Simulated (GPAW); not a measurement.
TaTi3:

```xyz
4
Lattice="0.0000 3.2665 3.2665 3.2665 0.0000 3.2665 3.2665 3.2665 0.0000" Properties=species:S:1:pos:R:3 pbc="T T T"
Ta    0.0000    0.0000    0.0000
Ti    3.2665    3.2665    3.2665
Ti    4.8998    4.8998    4.8998
Ti    1.6333    1.6333    1.6333
```

The cell comes from a database or a generator and needn't be the stable form of this composition.

| Item | Value |
| --- | --- |
| Program | GPAW 26.7.0 |
| Task | relaxation of cell and atoms |
| Functional | PBEsol |
| Potentials or basis | PAW data sets generated in the run's folder for this functional |
| Cutoff | 600 eV |
| Basis | pw |
| k mesh | 6 × 6 × 6 |
| Occupations | fermi-dirac, width 0.05 eV |
| Spin | no spin polarisation |

At the start: pressure -5.2 GPa; volume 17.43 Å³/atom.

**Question.** How do energy, volume and symmetry change on relaxing?

**Answer.** Over 3 steps the energy falls by 8.7 meV/atom and the volume is 16.71 Å³/atom (-4.1 %); space group Fm-3m (No. 225, to 0.05 Å).

The path:
```
step  energy change (eV)  largest force (eV/Å)  pressure (GPa)  volume (Å³)
   1              0.0000                0.0000           -5.20        69.71
   2             -0.0111                0.0000           -4.48        69.29
   3             -0.0347                0.0000            0.12        66.82
```

Final structure:
```cif
data_structure
_symmetry_space_group_name_H-M 'P 1'
_symmetry_Int_Tables_number 1
_cell_length_a 4.5549
_cell_length_b 4.5549
_cell_length_c 4.5549
_cell_angle_alpha 60.000
_cell_angle_beta 60.000
_cell_angle_gamma 60.000
_cell_volume 66.82
loop_
_atom_site_label
_atom_site_type_symbol
_atom_site_fract_x
_atom_site_fract_y
_atom_site_fract_z
_atom_site_occupancy
Ta1 Ta 0.00000 0.00000 0.00000 1
Ti1 Ti 0.50000 0.50000 0.50000 1
Ti2 Ti 0.75000 0.75000 0.75000 1
Ti3 Ti 0.25000 0.25000 0.25000 1
```

Caveat: the real-space grid changes only in steps as the cell moves.

Cost: the PBEsol cell relaxation behind this (4 atoms in its input) took 1.9 min (wall time) on one thread of Arm Neoverse V2. The host was shared with other jobs.
